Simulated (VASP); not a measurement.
The system is Ni3Sn.

```
Ni Sn
1.0
     0.00000    2.99000    2.99000
     2.99000    0.00000    2.99000
     2.99000    2.99000    0.00000
Ni Sn
3 1
Direct
  0.50000 0.50000 0.50000
  0.25000 0.25000 0.25000
  0.75000 0.75000 0.75000
  0.00000 0.00000 0.00000
```

```yaml
Program: VASP 6.6.1
Task: relaxation of cell and atoms
Functional: PBE
Potentials_or_basis: VASP PAW PBE potentials, release 64 (Ni, Sn_d)
Cutoff: 600 eV
k_mesh: 12 × 12 × 12
Occupations: gaussian, width 0.1 eV
Spin: no spin polarisation
```

At the start: pressure -3.3 GPa; volume 13.37 Å³/atom.

**Question.** How do energy, volume and symmetry change on relaxing?

**Answer.** Over 4 steps the energy falls by 2.9 meV/atom and the volume is 13.08 Å³/atom (-2.1 %); space group Fm-3m (No. 225, to 0.05 Å).

Step by step:
```
step  energy change (eV)  largest force (eV/Å)  pressure (GPa)  volume (Å³)
   1              0.0000                0.0000           -3.33        53.46
   2             -0.0014                0.0000            3.23        51.34
   3             -0.0115                0.0000           -0.08        52.36
   4             -0.0115                0.0000            0.06        52.34
```

Final structure:
```xyz
4
Lattice="0.0000 2.9689 2.9689 2.9689 0.0000 2.9689 2.9689 2.9689 0.0000" Properties=species:S:1:pos:R:3 pbc="T T T"
Ni    2.9689    2.9689    2.9689
Ni    1.4844    1.4844    1.4844
Ni    4.4533    4.4533    4.4533
Sn    5.9377    2.9689    2.9689
```

The PBE cell relaxation behind this (4 atoms in its input) needed 3.3 min of wall time on one MPI rank of Intel Xeon 6975P-C (Granite Rapids). The command was `mpirun -np 1 vasp_std > vasp.out`. The host was shared with other jobs.
